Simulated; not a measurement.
**Cancellation of cutoff errors in GeS2**

These are results of DFT PBE, scalar-relativistic, plane waves, PAW, not measurements.

```yaml
crystal:
  lattice:
    - [3.48735, 0.00000, 0.00000]
    - [0.00000, 3.48735, 0.00000]
    - [0.00000, 0.00000, 11.38043]
  atoms:
    - { symbol: Ge, position: [0.00000, 0.00000, 0.50000] }
    - { symbol: Ge, position: [0.50000, 0.50000, 0.00000] }
    - { symbol: S, position: [0.00000, 0.50000, 0.87654] }
    - { symbol: S, position: [0.00000, 0.50000, 0.37654] }
    - { symbol: S, position: [0.50000, 0.00000, 0.62346] }
    - { symbol: S, position: [0.50000, 0.00000, 0.12346] }
```

```
Γ-centred k-mesh : 8×8×4
occupation rule  : Gaussian smearing, 0.02 eV
spin treatment   : unpolarised
```

A second cell has all atoms moved and the lattice slightly strained:

```yaml
crystal:
  lattice:
    - [3.49870, 0.01897, -0.03041]
    - [0.01897, 3.47599, -0.00728]
    - [-0.09925, -0.02376, 11.19853]
  atoms:
    - { symbol: Ge, position: [0.98501, 0.01429, 0.49577] }
    - { symbol: Ge, position: [0.52013, 0.54050, 0.99602] }
    - { symbol: S, position: [0.00088, 0.48905, 0.86906] }
    - { symbol: S, position: [0.97555, 0.49227, 0.37727] }
    - { symbol: S, position: [0.55903, 0.05562, 0.62287] }
    - { symbol: S, position: [0.50332, 0.96829, 0.12735] }
```

It ran on a 8×8×2 mesh, another than the first cell's, which shifts the difference by nearly the same amount at every cutoff. Both were run at several values of the cutoff; energies per atom at zero smearing, errors against the largest value (600 eV), which isn't proved converged itself.

```
cutoff error, first cell (meV) error, second cell (meV)
200 eV                  3040.11                   3050.87
250 eV                   460.40                    461.15
300 eV                    53.16                     52.65
350 eV                     4.57                      4.58
420 eV                     0.67                      0.68
```

Task: At the largest value the second cell lies 110.76 meV/atom above the first. What is the error of that difference at each value, and where does each quantity come within 1 meV/atom?

Result: The error of the difference is the second cell's error less the first's:
```tsv
cutoff	difference (meV)	its error (meV)
200 eV	121.52	10.76
250 eV	111.51	0.75
300 eV	110.25	-0.51
350 eV	110.76	0.00
420 eV	110.77	0.01
```

The first cell's total energy stays within 1 meV/atom from 420 eV on, the difference from 250 eV on. Most of the error cancels, by a factor of about 283 in the median. A missing short wave mostly misdescribes the region near each nucleus, which both cells share; what doesn't cancel comes largely from the change of volume and bonding.

This form isn't the usual stable structure of the compound.

Cost: 12 timed runs behind this (PBE single point; inputs of 6 atoms) took 2.8 to 26 s of wall time each (median 8 s), on one thread of Intel Xeon 6975P-C (Granite Rapids) or Intel Xeon Platinum 8488C (Sapphire Rapids). Launch command: `dft run input.yaml --threads 1 --pin off --max-ram 2560MiB --backend cpu --events-out ev --progress --plain --runs-dir out`. The hosts were shared, so the times are rough. The program was a development build.
